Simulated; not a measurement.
# Compressing CdAu

Computed with an electronic-structure code, DFT PBEsol, scalar-relativistic, plane waves, PAW. (420 eV cutoff, 12×12×12 k-mesh, Gaussian smearing of 0.10 eV, no spin polarisation)

Reference structure (relaxed):

```yaml
crystal:
  lattice:
    - [3.31743, 0.00000, 0.00000]
    - [0.00000, 3.31743, 0.00000]
    - [0.00000, 0.00000, 3.31743]
  atoms:
    - { symbol: Cd, position: [0.50000, 0.50000, 0.50000] }
    - { symbol: Au, position: [0.00000, 0.00000, 0.00000] }
```

Cell and atoms are relaxed at each pressure within the symmetry of the start, at zero temperature, so transitions that lower the symmetry aren't seen. The k-mesh given is that at zero pressure and may differ at others.

Spin–orbit coupling is left out, which can shift energies with elements as heavy as these.

Q: Give the structure at 2 GPa.

A:
```yaml
crystal:
  lattice:
    - [3.29958, 0.00000, 0.00000]
    - [0.00000, 3.29958, 0.00000]
    - [0.00000, 0.00000, 3.29958]
  atoms:
    - { symbol: Cd, position: [0.50000, 0.50000, 0.50000] }
    - { symbol: Au, position: [0.00000, 0.00000, 0.00000] }
```
The structure is cubic, space group Pm-3m (No. 221). The conventional cell has a = 3.300 Å, b = 3.300 Å, c = 3.300 Å, α = 90.00°, β = 90.00°, γ = 90.00°. Around Cd (site symmetry m-3m) lie 8 Au at 2.86 Å. Around Au (site symmetry m-3m) lie 8 Cd at 2.86 Å.

Time and hardware: 7 of the runs behind this (inputs of 2 atoms) took 14 to 20 s of wall time each (median 15 s), on one thread of Arm Neoverse V1. For example: PBEsol cell relaxation, 20 s. Launch command: `dft run input.yaml --threads 1 --pin off --max-ram 2560MiB --backend cpu --events-out ev --progress --plain --runs-dir out`. The hosts were shared with other jobs. The program was a development build.
